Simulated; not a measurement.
**TaS2: a line through a two-coordinate scan**

One line of a two-coordinate grid on TaS2 (P6_3/mmc, No. 194; 6 atoms in the cell): volume per atom is varied, at c/a of the conventional cell = 3.417.

Method: DFT PBE+D3(BJ), scalar-relativistic, plane waves, PAW.

13 further runs of the same task are left out: 13 set aside as unsound or not needed.

## Step 1: The system as given

It takes space group P6_3/mmc (No. 194, hexagonal). Conventional cell: a = 3.300 Å, b = 3.300 Å, c = 11.740 Å, α = 90.00°, β = 90.00°, γ = 120.00°. Ta (site symmetry -6m2) is surrounded by 6 S at 2.47 Å. S (site symmetry 3m) is surrounded by 3 Ta at 2.47 Å.

Coordinates:

```cif
data_structure
_symmetry_space_group_name_H-M 'P6_3/mmc'
_symmetry_Int_Tables_number 194
_cell_length_a 3.3004
_cell_length_b 3.3004
_cell_length_c 11.7398
_cell_angle_alpha 90.000
_cell_angle_beta 90.000
_cell_angle_gamma 120.000
_cell_volume 110.74
loop_
_atom_site_label
_atom_site_type_symbol
_atom_site_symmetry_multiplicity
_atom_site_Wyckoff_symbol
_atom_site_fract_x
_atom_site_fract_y
_atom_site_fract_z
_atom_site_occupancy
Ta1 Ta 2 b 0.00000 0.00000 0.25000 1
S1 S 4 f 0.33333 0.66667 0.11659 1
```

It is the result of an earlier relaxation at this level (volume 18.46 Å³/atom; gap on the mesh: none (metal)).

## Step 2: What is varied

The energy is mapped over volume and the cell's shape.

First coordinate, volume per atom: 7 values from 16.24 to 20.67 Å³. Second coordinate, c/a of the conventional cell: 7 values from 3.153 to 4.013.

Nothing else is relaxed (fractional coordinates fixed). Energies count from the relaxed crystal. Points are written as (first, second).

## Step 3: Grid point (16.24 Å³, 3.417)

Contents of input.yaml:

```yaml
crystal:
  lattice:
    - [3.2053223762, 0.0, 0.0]
    - [-1.6026611881, 2.7758906052, 0.0]
    - [0.0, 0.0, 10.9525865596]
  atoms:
    - { symbol: Ta, position: [0.0, 0.0, 0.25] }
    - { symbol: Ta, position: [0.0, 0.0, 0.75] }
    - { symbol: S, position: [0.3333333333, 0.6666666667, 0.1165932393] }
    - { symbol: S, position: [0.6666666667, 0.3333333333, 0.6165932393] }
    - { symbol: S, position: [0.3333333333, 0.6666666667, 0.3834067607] }
    - { symbol: S, position: [0.6666666667, 0.3333333333, 0.8834067607] }
basis:
  ecutwfc: 420
kpoints:
  mp_grid: { grid: [15, 15, 4] }
hamiltonian:
  xc: pbe
  dispersion: d3bj
scf:
  occupations: { method: gaussian, width: 0.15 }
output:
  forces: true
  stress: true
  eigenvalues: true
```

On the command line:

```console
$ dft run input.yaml --threads 4 --pin off --max-ram 8192MiB --backend cpu --events-out ev --progress --plain --runs-dir out
```

Log, shortened:

```text
Warning: RAYON_NUM_THREADS=4 ignored (pool sized by the plan → 4); use --threads N
[...]
Pseudopotentials: kind: paw
Pseudopotential: Ta, paw, valence charge 13, recommended cutoff 420 eV (normal), Ta.paw
Pseudopotential: S, paw, valence charge 6, recommended cutoff 420 eV (normal), S.paw
Functional definition: PBE
[...]
Crystal: 6 atoms, lattice volume = 97.452 Å³
Basis set: ecut = 420 eV, 1933 PW (Γ), exchange–correlation on 48×48×150 points (8 copies of the dense FFT grid, shifted against one another)
Bands: 31, of which v1, the nominal top of the filled ones, is band 25 counted from 1 (24 counted from 0)
Symmetry: 24 space group operations
Space group: P63/mmc (ITA 194), of the structure as read, at distance tolerance 4.6e-5 Å
k-points: 81 of 900
[...]
SCF iter   1: F=—  HF=-23480.594197 eV  |F-HF|=—  |Δ(HF+E_count)|=         —  Δρ=4.70e-3  dr2=1.40e-2  ethr=1.77e-3  ⟨swp⟩=5.4  Hψ=11477  notcnv=0
[...]
SCF iter   7: F=-23480.594882 eV  HF=-23480.594882 eV  |F-HF|=3.47e-9  |Δ(HF+E_count)|=   7.28e-8  Δρ=2.38e-6  dr2=1.18e-8  ethr=2.00e-10  ⟨swp⟩=9.4  Hψ=10459  notcnv=0
[...]
SCF converged after 7 iterations
Free energy (F): -23480.594882 eV
[...]
E sigma→0 (E₀):  -23480.572499 eV
Entropy (-TS):   -0.044765 eV (-7.461 meV/atom)
Fermi energy:    12.483454 eV
[...]
--- Forces (eV/Å), atoms counted from 1 ---
  atom   1  Ta     0.00000000    -0.00000000    -0.00000000
  atom   2  Ta     0.00000000     0.00000000     0.00000000
  atom   3  S      0.00000000    -0.00000000    -2.70566621
  atom   4  S      0.00000000     0.00000000    -2.70566621
  atom   5  S     -0.00000000    -0.00000000     2.70566621
  atom   6  S      0.00000000     0.00000000     2.70566621
[...]
--- Stress (GPa, compression-positive) ---
       20.717249       0.000000      -0.000000
        0.000000      20.717249       0.000000
       -0.000000       0.000000      28.674702
  P = ⅓ Tr σ = 23.3697 GPa (233.697 kbar)
--- Band table (eV; the first three rows and the last of 81) ---
[...]
```

Wall time 13 s (4 threads of Intel Xeon at 2.50GHz (Skylake/Cascade Lake), shared host); peak memory 0.54 GiB.

That is 156 meV/atom from the zero.

## Step 4: The run at (16.98 Å³, 3.417)

Edit input.yaml of step 3 so:

```diff
@@ -2,5 +2,5 @@
   lattice:
-    - [3.2053223762, 0.0, 0.0]
-    - [-1.6026611881, 2.7758906052, 0.0]
-    - [0.0, 0.0, 10.9525865596]
+    - [3.2532165072, 0.0, 0.0]
+    - [-1.6266082536, 2.8173681392, 0.0]
+    - [0.0, 0.0, 11.116240805]
   atoms:
```

On the command line:

```console
$ dft run input.yaml --threads 4 --pin off --max-ram 8192MiB --backend cpu --events-out ev --progress --plain --runs-dir out
```

Log, shortened:

```text
Warning: RAYON_NUM_THREADS=4 ignored (pool sized by the plan → 4); use --threads N
[...]
[... 4 set-up lines as earlier in the session ...]
[...]
Crystal: 6 atoms, lattice volume = 101.886 Å³
Basis set: ecut = 420 eV, 2041 PW (Γ), exchange–correlation on 48×48×150 points (8 copies of the dense FFT grid, shifted against one another)
Bands: 31, of which v1, the nominal top of the filled ones, is band 25 counted from 1 (24 counted from 0)
[... 1 set-up line as earlier in the session ...]
Space group: P63/mmc (ITA 194), of the structure as read, at distance tolerance 4.7e-5 Å
k-points: 81 of 900
[...]
SCF iter   1: F=—  HF=-23481.103867 eV  |F-HF|=—  |Δ(HF+E_count)|=         —  Δρ=4.30e-3  dr2=1.21e-2  ethr=1.77e-3  ⟨swp⟩=5.4  Hψ=11422  notcnv=0
[...]
SCF iter   6: F=-23481.107104 eV  HF=-23481.107104 eV  |F-HF|=2.71e-8  |Δ(HF+E_count)|=   4.93e-7  Δρ=4.62e-6  dr2=4.64e-8  ethr=2.00e-10  ⟨swp⟩=9.8  Hψ=12088  notcnv=0
[...]
SCF converged after 6 iterations
Free energy (F): -23481.107104 eV
[...]
E sigma→0 (E₀):  -23481.083671 eV
Entropy (-TS):   -0.046866 eV (-7.811 meV/atom)
Fermi energy:    11.747989 eV
[...]
--- Forces (eV/Å), atoms counted from 1 ---
  atom   1  Ta    -0.00000000    -0.00000000     0.00000000
  atom   2  Ta     0.00000000     0.00000000     0.00000000
  atom   3  S     -0.00000000    -0.00000000    -1.82766304
  atom   4  S      0.00000000     0.00000000    -1.82766304
  atom   5  S     -0.00000000    -0.00000000     1.82766304
  atom   6  S      0.00000000     0.00000000     1.82766304
[...]
--- Stress (GPa, compression-positive) ---
       11.478763       0.000000       0.000000
       -0.000000      11.478763       0.000000
        0.000000       0.000000      18.966130
  P = ⅓ Tr σ = 13.9746 GPa (139.746 kbar)
--- Band table (eV; the first three rows and the last of 81) ---
[...]
```

Run time: 12 s. Hardware: 4 threads of Intel Xeon at 2.50GHz (Skylake/Cascade Lake), shared host; peak memory 0.55 GiB.

On the map this point reads 71 meV/atom.

## Step 5: A further run, with the input changed

Edit input.yaml of step 4 so:

```diff
@@ -20,6 +20,7 @@
 scf:
-  occupations: { method: gaussian, width: 0.15 }
+  occupations: { method: gaussian, width: 0.3 }
+  convergence: { dr2_threshold: 0.0001 }
 output:
   forces: true
+  eigenvalues: true
   stress: true
-  eigenvalues: true
```

On the command line:

```console
$ dft run input.yaml --threads 4 --pin off --max-ram 8192MiB --backend cpu --events-out ev --progress --plain --runs-dir out
```

Log, shortened:

```text
Warning: scf.convergence.dr2_threshold = 1e-4 eV is looser than this run's default, which is 1e-7 eV or tighter. The error in the forces grows as the threshold's square root, so leave the key out unless less accurate forces are enough
Warning: output.stress: scf.convergence.dr2_threshold = 1e-4 eV is looser than the 6e-10 eV advised for a printed stress (1e-10 eV for each atom of the cell: 6). What an SCF threshold leaves in a stress goes as its square root, and in the free energy as the threshold itself, and one [...]
Warning: RAYON_NUM_THREADS=4 ignored (pool sized by the plan → 4); use --threads N
[...]
[... 4 set-up lines as earlier in the session ...]
[...]
Crystal: 6 atoms, lattice volume = 101.886 Å³
Basis set: ecut = 420 eV, 2041 PW (Γ), exchange–correlation on 48×48×150 points (8 copies of the dense FFT grid, shifted against one another)
Bands: 31, of which v1, the nominal top of the filled ones, is band 25 counted from 1 (24 counted from 0)
[... 2 set-up lines as earlier in the session ...]
k-points: 81 of 900
[...]
SCF iter   1: F=—  HF=-23481.174927 eV  |F-HF|=—  |Δ(HF+E_count)|=         —  Δρ=4.41e-3  dr2=1.43e-2  ethr=1.77e-3  ⟨swp⟩=5.0  Hψ=11058  notcnv=0
[...]
SCF iter   6: F=-23481.177761 eV  HF=-23481.177761 eV  |F-HF|=2.96e-8  |Δ(HF+E_count)|=   3.16e-7  Δρ=4.46e-6  dr2=3.76e-8  ethr=1.45e-9  ⟨swp⟩=6.1  Hψ=9007  notcnv=0
[...]
SCF converged after 6 iterations
Free energy (F): -23481.177761 eV
[...]
E sigma→0 (E₀):  -23481.086902 eV
Entropy (-TS):   -0.181719 eV (-30.286 meV/atom)
Fermi energy:    11.782295 eV
[...]
--- Forces (eV/Å), atoms counted from 1 ---
  atom   1  Ta     0.00000000    -0.00000000     0.00000000
  atom   2  Ta     0.00000000     0.00000000     0.00000000
  atom   3  S     -0.00000000    -0.00000000    -1.82226974
  atom   4  S     -0.00000000     0.00000000    -1.82226974
  atom   5  S     -0.00000000    -0.00000000     1.82226974
  atom   6  S      0.00000000     0.00000000     1.82226974
[...]
--- Stress (GPa, compression-positive) ---
       11.651136       0.000000       0.000000
        0.000000      11.651136       0.000000
        0.000000       0.000000      18.880540
  P = ⅓ Tr σ = 14.0609 GPa (140.609 kbar)
--- Band table (eV; the first three rows and the last of 81) ---
[...]
```

It took 12 s on 4 threads of Intel Xeon at 2.50GHz (Skylake/Cascade Lake), shared host; peak memory 0.54 GiB.

## Step 6: A look at that input

The program finished normally, with warnings (force scf threshold loose, stress scf threshold loose). Its log warns: «scf.convergence.dr2_threshold = 1e-4 eV is looser than this run's default, which is 1e-7 eV or tighter. The error in the forces grows as the threshold's square root ...»

The threshold asked is loose, but the program put off the close and ended at dr2 = 3.8e-8, so little accuracy was lost here.

To undo it: delete scf.convergence.dr2_threshold (the default then holds).

```
    run     ending        energy change  pressure (GPa)  gap (eV)  force (eV/Å)  cycles  time
 step 4  converged                    0            14.0      0.00          1.83       6  12 s
altered  converged  -0.5 meV/atom (σ→0)            14.1      0.00          1.82       6  12 s
```

Changing the smearing and convergence setting moves the energy by -0.5 meV/atom (σ→0 values).

[end of part 1 of 2]
